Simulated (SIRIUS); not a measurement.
Wanted: the native input for a SIRIUS 7.10.0 run.

* Task: single point
* Functional: PBE
* Potentials or basis: PseudoDojo 0.4.1 PBE standard (scalar relativistic)
* Cutoff: 807 eV
* Density cutoff: 3227 eV
* k mesh: 9 × 9 × 3
* Occupations: fermi-dirac, width 0.05 eV
* Spin: no spin polarisation
* Libxc names: ["XC_GGA_X_PBE", "XC_GGA_C_PBE"]
* Energy tol: 1e-08 Ha
* Density tol: 1e-06
* Mixer: anderson
* Mixing beta: 0.7
* Max scf: 100

The system is TaS2.

```
Ta S
1.0
     3.33852    0.00000    0.00000
    -1.66926    2.89124    0.00000
     0.00000    0.00000   12.55107
Ta S
2 4
Direct
  0.00000 0.00000 0.75000
  0.00000 0.00000 0.25000
  0.33333 0.66667 0.37347
  0.66667 0.33333 0.87347
  0.66667 0.33333 0.62653
  0.33333 0.66667 0.12653
```

The cell is a database's computed one.

The input as run:

sirius.json

```json
{
  "control": {
    "processing_unit": "cpu",
    "verbosity": 2,
    "num_bands_to_print": 35,
    "print_forces": true,
    "print_stress": true
  },
  "parameters": {
    "electronic_structure_method": "pseudopotential",
    "xc_functionals": ["XC_GGA_X_PBE", "XC_GGA_C_PBE"],
    "gk_cutoff": 7.7,
    "pw_cutoff": 15.4,
    "ngridk": [9, 9, 3],
    "shiftk": [0, 0, 0],
    "smearing": "fermi_dirac",
    "smearing_width": 0.0018374661,
    "num_bands": 35,
    "num_mag_dims": 0,
    "num_dft_iter": 100,
    "energy_tol": 1e-08,
    "density_tol": 1e-06
  },
  "iterative_solver": {
    "type": "davidson",
    "min_tolerance": 1e-10
  },
  "mixer": {
    "type": "anderson",
    "beta": 0.7,
    "max_history": 8
  },
  "settings": {
    "tol_ne": 1e-10
  },
  "unit_cell": {
    "lattice_vectors": [
      [6.308888868255, 0.0, 0.0],
      [-3.154444434127, 5.46365802954, 0.0],
      [0.0, 0.0, 23.718091466151]
    ],
    "atom_coordinate_units": "lattice",
    "atom_types": ["Ta", "S"],
    "atom_files": {
      "S": "S.json",
      "Ta": "Ta.json"
    },
    "atoms": {
      "Ta": [
        [0.0, 0.0, 0.75],
        [0.0, 0.0, 0.25]
      ],
      "S": [
        [0.3333333333, 0.6666666667, 0.37346722],
        [0.6666666667, 0.3333333333, 0.87346722],
        [0.6666666667, 0.3333333333, 0.62653278],
        [0.3333333333, 0.6666666667, 0.12653278]
      ]
    }
  }
}
```

Potentials or basis: PseudoDojo 0.4.1 PBE standard (scalar relativistic).

Run with:

```sh
$ upf_to_json S.upf
$ upf_to_json Ta.upf
$ OMP_NUM_THREADS=1 sirius.scf --input=sirius.json --output=out.json --task=0
```

Results of the run:

```
Pressure               : 1.4 GPa
Largest force          : 0.190 eV/Å
Band gap on the k mesh : none (metal or under the smearing width)
```

Caveat: this functional lacks dispersion, which binds the layers, so the pressure and a relaxed spacing across them are unreliable.

Wall time 4.7 min on 1 thread of Arm Neoverse V1, with other jobs on the host, peak memory 0.83 GiB.
